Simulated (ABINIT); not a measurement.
A run of ABINIT 10.8.3 (patched build) is set up as follows.

The input run.abi:

```
# Pseudopotentials
pp_dirpath "./"
pseudos "Te.GGA_PBE-JTH.xml, Pd.GGA_PBE-JTH.xml"

# Structure
acell 3*1.0
rprim
     7.8463318421     0.0000000000     0.0000000000
    -3.9231659210     6.7951227018     0.0000000000
     0.0000000000     0.0000000000    10.7183376063
ntypat 2
znucl 52 46
natom 4
typat 1 1 2 2
chkprim 0
chksymtnons 0
tolsym 1.0e-6
xred
            2/3            1/3            3/4
            1/3            2/3            1/4
            0.0            0.0            1/2
            0.0            0.0            0.0

# Plane-wave basis
ecut 22.0
pawecutdg 44.0
pawxcdev 0
pawovlp -1
ecutsm 0.5

# k points
kptopt 1
ngkpt 5 5 4
nshiftk 1
shiftk 0.0 0.0 0.0

# Exchange and correlation
ixc -116133

# Bands and occupations
nband 29
occopt 3
tsmear 0.00183747

# SCF cycle
nstep 80
tolvrs 1.0e-10

# Output
iomode 3
prteig 0
prtebands 0
prtwf 0
prtden 0

# Relaxation
ionmov 2
optcell 2
ntime 50
tolmxf 2.0e-5
dilatmx 1.08
```

Potentials or basis: JTH PAW PBE v2.0.

Run with:

```console
$ abinit run.abi > log 2>&1
```

Task: Predict the band gap on the k mesh.

Result: None (metal or under the smearing width).

Task: What does it give for the relaxed volume?

Result: 21.16 Å³/atom.

The path:
| step | energy change (eV) | largest force (eV/Å) | pressure (GPa) | volume (Å³) |
| --- | --- | --- | --- | --- |
| 1 | 0.0000 | 0.0000 | 0.00 | 84.68 |
| 2 | -0.0004 | 0.0000 | 0.00 | 84.68 |
| 3 | -0.0026 | 0.0000 | -0.02 | 84.67 |
| 4 | -0.0026 | 0.0000 | -0.01 | 84.67 |
| 5 | -0.0026 | 0.0000 | -0.01 | 84.66 |
| 6 | -0.0026 | 0.0000 | 0.00 | 84.66 |

Caveat: the PAW data sets were made with another functional, which shifts forces and pressure a little. Spin-orbit coupling is left out, which matters for the levels of Te.

Timing: the PBEsol cell relaxation behind this (4 atoms in its input) took 4.9 min (wall time) on one thread of Intel Xeon 6975P-C (Granite Rapids). The host was shared with other jobs, which can slow a run.
